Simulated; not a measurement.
YbMg₂: no result

System: YbMg₂, an experimental structure (space group P6_3/mmc); the cell holds 12 atoms. Source: COD entry 1536919; it may be a high-temperature, high-pressure or metastable form.

The calculation used DFT, PBE+U, PAW, plane waves, scalar-relativistic.

```yaml
crystal:
  lattice:
    - [6.23380036, 0.0, 0.0]
    - [-3.11690018, 5.39862948, 0.0]
    - [0.0, 0.0, 10.1001]
  atoms:
    - { symbol: Mg, position: [0.8304, 0.6608, 0.25] }
    - { symbol: Mg, position: [0.1696, 0.8304, 0.75] }
    - { symbol: Mg, position: [0.3392, 0.1696, 0.25] }
    - { symbol: Mg, position: [0.1696, 0.3392, 0.75] }
    - { symbol: Mg, position: [0.8304, 0.1696, 0.25] }
    - { symbol: Mg, position: [0.6608, 0.8304, 0.75] }
    - { symbol: Yb, position: [0.33333333, 0.66666667, 0.06146], spin: 1.0 }
    - { symbol: Yb, position: [0.66666667, 0.33333333, 0.56146], spin: 1.0 }
    - { symbol: Yb, position: [0.33333333, 0.66666667, 0.43854], spin: 1.0 }
    - { symbol: Yb, position: [0.66666667, 0.33333333, 0.93854], spin: 1.0 }
    - { symbol: Mg, position: [0.0, 0.0, 0.0] }
    - { symbol: Mg, position: [0.0, 0.0, 0.5] }
magnetization:
  spin_polarized: true
hamiltonian:
  xc: pbe
  pseudopotentials: { kind: paw }
  hubbard: { sites: [{ species: Yb, l: f, u_eff: 3.6 }] }
basis:
  ecutwfc: 420
kpoints:
  mp_grid: { grid: [4, 4, 3] }
scf:
  occupations: { method: fermi_dirac, width: 0.1 }
  lower_state_search: "off"
  algorithm: density_mixing
  max_iter: 50
  mixing: { algorithm: anderson, ndim: 1, beta: 1.0, preconditioner: kerker }
output:
  forces: true
  stress: true
```

The starting density is a sum of atomic densities.

Spin–orbit coupling is left out, so orbital moments of the f shell are missing. The cell's symmetry can hold the f shell in a filling that isn't the lowest. A static U favours moments and orbital order; the result depends on U and need not be the measured state. Only one magnetic start was run, with no search, so the state need not be the lowest. The U is a test value, not one fitted to this metal, and a U on a metal's d shells tends to overstate moments.

The run was started with:
```sh
dft run input.yaml --threads 2 --pin off --max-ram 5120MiB --backend cpu --events-out ev --progress --plain --runs-dir out
```

It took 12 min on 2 threads of Arm Neoverse V1, on a shared host, peak memory 1 GiB.

```
SCF iter   1: F=—  HF=-70570.949600 eV  |F-HF|=—  |Δ(HF+E_count)|=         —  Δρ=5.30e-2 (↑2.14e-2 ↓5.30e-2)  dr2=3.89e0  dr2_m=4.16e0  M=0.428 μB ∫|m|=0.429 μB  β_m=1.00  ethr=2.21e-3  ⟨swp⟩=1.1  Hψ=9748  notcnv=0
SCF iter   2: F=—  HF=-70595.513567 eV  |F-HF|=—  |Δ(HF+E_count)|=    2.46e1  Δρ=2.49e-1 (↑2.24e-1 ↓2.49e-1)  dr2=7.07e2  dr2_m=4.92e-1  M=1.222 μB ∫|m|=1.244 μB  β_m=1.00  ethr=2.21e-3  ⟨swp⟩=7.8  Hψ=5087  notcnv=0  defer=3
SCF iter   3: F=—  HF=-71997.892554 eV  |F-HF|=—  |Δ(HF+E_count)|=    1.40e3  Δρ=3.56e-1 (↑3.41e-1 ↓3.56e-1)  dr2=1.88e3  dr2_m=4.73e-1  M=2.227 μB ∫|m|=2.227 μB  β_m=1.00  ethr=2.21e-3  ⟨swp⟩=7.0  Hψ=9904  notcnv=0
SCF iter   4: F=—  HF=-75521.742834 eV  |F-HF|=—  |Δ(HF+E_count)|=    3.52e3  Δρ=8.89e-1 (↑8.89e-1 ↓8.78e-1)  dr2=1.14e4  dr2_m=2.18e-1  M=0.156 μB ∫|m|=0.307 μB  β_m=1.00  ethr=2.21e-3  ⟨swp⟩=24.2  Hψ=29481  notcnv=1  defer=128
SCF iter   5: F=—  HF=-81072.978868 eV  |F-HF|=—  |Δ(HF+E_count)|=    5.55e3  Δρ=1.10e0 (↑1.10e0 ↓1.10e0)  dr2=1.59e4  dr2_m=1.78e-3  M=-0.033 μB ∫|m|=0.036 μB  β_m=1.00  ethr=2.21e-3  ⟨swp⟩=25.2  Hψ=37484  notcnv=0  defer=90
SCF iter   6: F=—  HF=-81508.449179 eV  |F-HF|=—  |Δ(HF+E_count)|=    4.35e2  Δρ=1.11e0 (↑1.11e0 ↓1.11e0)  dr2=1.77e4  dr2_m=4.73e-4  M=-0.003 μB ∫|m|=0.011 μB  β_m=1.00  ethr=2.21e-3  ⟨swp⟩=33.4  Hψ=41166  notcnv=1  defer=106
SCF iter   7: F=—  HF=-81701.812127 eV  |F-HF|=—  |Δ(HF+E_count)|=    1.93e2  Δρ=1.12e0 (↑1.12e0 ↓1.12e0)  dr2=1.67e4  dr2_m=8.77e-6  M=0.004 μB ∫|m|=0.005 μB  β_m=1.00  ethr=2.21e-3  ⟨swp⟩=26.7  Hψ=39703  notcnv=0  defer=108
SCF iter   8: F=—  HF=-81607.872929 eV  |F-HF|=—  |Δ(HF+E_count)|=    9.39e1  Δρ=1.11e0 (↑1.11e0 ↓1.11e0)  dr2=1.70e4  dr2_m=9.92e-6  M=0.001 μB ∫|m|=0.017 μB  β_m=1.00  ethr=2.21e-3  ⟨swp⟩=30.1  Hψ=41431  notcnv=0  defer=99
SCF iter   9: F=—  HF=-81771.403248 eV  |F-HF|=—  |Δ(HF+E_count)|=    1.64e2  Δρ=1.11e0 (↑1.11e0 ↓1.11e0)  dr2=1.67e4  dr2_m=1.13e-3  M=0.049 μB ∫|m|=0.053 μB  β_m=1.00  ethr=2.21e-3  ⟨swp⟩=24.9  Hψ=37925  notcnv=0  defer=111
SCF iter  10: F=—  HF=-81543.341259 eV  |F-HF|=—  |Δ(HF+E_count)|=    2.28e2  Δρ=1.11e0 (↑1.11e0 ↓1.11e0)  dr2=1.67e4  dr2_m=1.10e-3  M=0.005 μB ∫|m|=0.008 μB  β_m=1.00  ethr=2.21e-3  ⟨swp⟩=27.1  Hψ=40597  notcnv=0  defer=121
[... 30 iterations left out ...]
SCF iter  41: F=—  HF=-81747.551189 eV  |F-HF|=—  |Δ(HF+E_count)|=    2.11e2  Δρ=1.11e0 (↑1.11e0 ↓1.11e0)  dr2=1.67e4  dr2_m=1.08e-5  M=0.001 μB ∫|m|=0.006 μB  β_m=1.00  ethr=2.21e-3  ⟨swp⟩=27.1  Hψ=39257  notcnv=2  defer=105
SCF iter  42: F=—  HF=-81536.365498 eV  |F-HF|=—  |Δ(HF+E_count)|=    2.11e2  Δρ=1.11e0 (↑1.11e0 ↓1.11e0)  dr2=1.67e4  dr2_m=7.44e-6  M=-0.001 μB ∫|m|=0.008 μB  β_m=1.00  ethr=2.21e-3  ⟨swp⟩=29.6  Hψ=40540  notcnv=0  defer=111
SCF iter  43: F=—  HF=-81747.712029 eV  |F-HF|=—  |Δ(HF+E_count)|=    2.11e2  Δρ=1.11e0 (↑1.11e0 ↓1.11e0)  dr2=1.67e4  dr2_m=2.02e-4  M=-0.021 μB ∫|m|=0.023 μB  β_m=1.00  ethr=2.21e-3  ⟨swp⟩=27.0  Hψ=39087  notcnv=0  defer=112
SCF iter  44: F=—  HF=-81536.393731 eV  |F-HF|=—  |Δ(HF+E_count)|=    2.11e2  Δρ=1.11e0 (↑1.11e0 ↓1.11e0)  dr2=1.67e4  dr2_m=2.27e-4  M=-0.002 μB ∫|m|=0.012 μB  β_m=1.13  ethr=2.21e-3  ⟨swp⟩=26.3  Hψ=39707  notcnv=0  defer=121
SCF iter  45: F=—  HF=-81747.936853 eV  |F-HF|=—  |Δ(HF+E_count)|=    2.12e2  Δρ=1.11e0 (↑1.11e0 ↓1.11e0)  dr2=1.67e4  dr2_m=1.99e-3  M=0.067 μB ∫|m|=0.068 μB  β_m=1.00  ethr=2.21e-3  ⟨swp⟩=26.3  Hψ=38539  notcnv=1  defer=116
SCF iter  46: F=—  HF=-81536.054184 eV  |F-HF|=—  |Δ(HF+E_count)|=    2.12e2  Δρ=1.11e0 (↑1.11e0 ↓1.11e0)  dr2=1.67e4  dr2_m=2.09e-3  M=0.002 μB ∫|m|=0.015 μB  β_m=1.03  ethr=2.21e-3  ⟨swp⟩=29.2  Hψ=40905  notcnv=0  defer=116
SCF iter  47: F=—  HF=-81747.748787 eV  |F-HF|=—  |Δ(HF+E_count)|=    2.12e2  Δρ=1.11e0 (↑1.11e0 ↓1.11e0)  dr2=1.67e4  dr2_m=7.27e-3  M=0.117 μB ∫|m|=0.118 μB  β_m=1.00  ethr=2.21e-3  ⟨swp⟩=26.1  Hψ=38755  notcnv=1  defer=109
SCF iter  48: F=—  HF=-81535.762847 eV  |F-HF|=—  |Δ(HF+E_count)|=    2.12e2  Δρ=1.11e0 (↑1.11e0 ↓1.11e0)  dr2=1.67e4  dr2_m=7.04e-3  M=0.009 μB ∫|m|=0.010 μB  β_m=1.08  ethr=2.21e-3  ⟨swp⟩=38.1  Hψ=85071  notcnv=0
SCF iter  49: F=—  HF=-81748.846231 eV  |F-HF|=—  |Δ(HF+E_count)|=    2.13e2  Δρ=1.11e0 (↑1.11e0 ↓1.11e0)  dr2=1.67e4  dr2_m=2.12e-4  M=0.012 μB ∫|m|=0.012 μB  β_m=1.00  ethr=2.21e-3  ⟨swp⟩=17.1  Hψ=67400  notcnv=0
SCF iter  50: F=—  HF=-81537.934417 eV  |F-HF|=—  |Δ(HF+E_count)|=    2.11e2  Δρ=1.11e0 (↑1.11e0 ↓1.11e0)  dr2=1.67e4  dr2_m=7.43e-5  M=0.001 μB ∫|m|=0.001 μB  β_m=1.09  ethr=2.21e-3  ⟨swp⟩=38.2  Hψ=87524  notcnv=0
did not converge after 50 iterations: dr2 = 1.67e4 (threshold 1.00e-7), under the density mixer `anderson`; [...]
```

Question: What is the cause, and what cures it?

Answer: The run falls into a cycle of 2 steps and the residual stays around 2e+04 eV: the energy estimate swings by 210 eV, as each step overshoots and the next one undoes it. The setting at fault is “linear mixing, β 1.0, Kerker”: with the default settings (MSR1 mixing, preconditioner Kerker) the same cell converges in 17 iterations, non-magnetic, no gap on the k-mesh. Simple mixing is stable only while β stays under 2 divided by the largest eigenvalue of the (preconditioned) dielectric matrix; here it overshoots. Changes that cure it: mixing history raised to 8 (24 iterations). Makes the iteration stable but too slow for the limit: β lowered to 0.25 (not converged after 50 iterations).
